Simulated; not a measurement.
What a change of settings does to a run on Bi

The geometry is COD entry 9011614, unchecked; take it as a test cell. The listed cell was then made from it by scaling, straining or moving an atom.

First run: DFT, PBE, all-electron PAW with datasets made for the crystal, scalar-relativistic.

Command: `dft run input.yaml --threads 1 --pin off --max-ram 2048MiB --backend cpu --events-out ev --progress --plain --runs-dir out` The run took 8.8 s on 1 thread of Arm Neoverse V1 (shared host), peak memory 0.43 GiB.

```yaml
crystal:
  lattice:
    - [4.6325977821, 0.0, 0.0]
    - [-2.3162988911, 4.0119473649, 0.0]
    - [0.0, 0.0, 11.35584]
  atoms:
    - { symbol: Bi, position: [0.3333333333, 0.6666666667, 0.25] }
    - { symbol: Bi, position: [0.6666666667, 0.3333333333, 0.75] }
kpoints:
  mp_grid: { grid: [9, 9, 3] }
scf:
  occupations: { method: fermi_dirac, width: 0.03 }
hamiltonian:
  xc: pbe
  pseudopotentials: { kind: all_electron, datasets: crystal }
output:
  forces: true
  stress: true
  eigenvalues: true
  efg: { contact_densities: true }
```

Result: converged; pressure -3.19 GPa; no gap on the k mesh; 9 SCF iterations.

No spin–orbit coupling, which matters for the heavy atoms here.

The input is then changed:

```diff
@@ -11,4 +11,5 @@
 scf:
   occupations: { method: fermi_dirac, width: 0.03 }
+  convergence: { dr2_threshold: 1.0e-09 }
 hamiltonian:
   xc: pbe
@@ -19,3 +20,4 @@
   eigenvalues: true
   efg: { contact_densities: true }
+accuracy: low
```

Q: Predict the outcome of the changed run.

A: It was refused before any iteration. The program says:
```
Error: hamiltonian.pseudopotentials.datasets: crystal, beside a feature not held to (accuracy, as the run sets its own cutoffs) — the datasets of this kind: all_electron run are made for its crystal, and no such run has been held to what stands beside, or a reason given rules it out; change each as told or leave it out, or set another kind (and leave the keys of all_electron out)
```
